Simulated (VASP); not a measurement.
A calculation with VASP 6.6.1 of AlAs (native input, structure from a POSCAR):

The input INCAR:

```
PREC = Accurate
ENCUT = 520
EDIFF = 1E-6
ISMEAR = 0
SIGMA = 0.05
LREAL = False
LASPH = True
NELM = 80
ALGO = Fast
ISIF = 2
LWAVE = False
LCHARG = False
GGA = RP
```

Contents of KPOINTS:

```
Automatic mesh
0
Gamma
  8 8 4
```

File POSCAR:

```
AlAs
1.0
    4.0023940520      0.0000000000      0.0000000000
   -2.0011970260      3.4661749250      0.0000000000
    0.0000000000      0.0000000000      6.5778050000
As Al
2 2
Direct
    0.6666666667      0.3333333333      0.8753170000
    0.3333333333      0.6666666667      0.3753170000
    0.6666666667      0.3333333333      0.5006830000
    0.3333333333      0.6666666667      0.0006830000
```

Potentials or basis: VASP PAW PBE potentials, release 64 (As, Al).

The run is started by

```sh
$ cat potpaw_PBE.64/As/POTCAR potpaw_PBE.64/Al/POTCAR > POTCAR
$ mpirun -np 1 vasp_std > vasp.out
```

Measurements of this composition are mostly on another form, of space group No. 216.

Question: Write the same calculation in another form: ASE script, structure typed inline.

Answer: As run:

Contents of run.py:

```python
from ase import Atoms
from ase.calculators.vasp import Vasp
from ase.dft.bandgap import bandgap

atoms = Atoms(
    ['As', 'As', 'Al', 'Al'],
    cell=[[4.002394052, 0.0, 0.0], [-2.001197026, 3.466174925, 0.0], [0.0, 0.0, 6.577805]],
    scaled_positions=[[0.6666666667, 0.3333333333, 0.875317], [0.3333333333, 0.6666666667, 0.375317], [0.6666666667, 0.3333333333, 0.500683], [0.3333333333, 0.6666666667, 0.000683]],
    pbc=True,
)
calc = Vasp(
    directory='calc',
    xc='rpbe',
    pp='PBE',
    setups='materialsproject',
    prec='Accurate',
    encut=520,
    ediff=1e-06,
    ismear=0,
    sigma=0.05,
    lreal=False,
    lasph=True,
    nelm=60,
    algo='Fast',
    isif=2,
    lwave=False,
    lcharg=False,
    kpts=[8, 8, 4],
    gamma=True,
    nbands=16,
)
atoms.calc = calc

print('energy (eV):', atoms.get_potential_energy())
print('free energy (eV):', atoms.get_potential_energy(force_consistent=True))
print('forces (eV/A):')
print(atoms.get_forces())
print('stress (eV/A^3, Voigt):', atoms.get_stress())
print('Fermi level (eV):', calc.get_fermi_level())
gap, top, bottom = bandgap(calc)
print('band gap (eV):', gap, 'from (spin, k, band)', top, 'to', bottom)
```

Potentials or basis: VASP PAW PBE potentials, release 64 (As, Al).

Command:

```console
$ python run.py
```

Both were run:

|  | native input, structure from a POSCAR | ASE script, structure typed inline |
| --- | --- | --- |
| Pressure | 3.8 GPa | 3.8 GPa |
| Largest force | 0.011 eV/Å | 0.011 eV/Å |
| Band gap on the k mesh | 1.83 eV, indirect (least direct gap 1.87 eV) | 1.83 eV, indirect (least direct gap 1.87 eV) |

Keys that steer only the numerical path or the files written may differ.

Caveat: the PAW data sets were made with another functional, which shifts forces and pressure a little.

Time and hardware: of two timed runs behind this (RPBE single point; inputs of 4 atoms), the shorter needed 16 s of wall time and the longer 23 s, on one MPI rank of Intel Xeon 6975P-C (Granite Rapids). The hosts were shared with other jobs, which can slow a run.
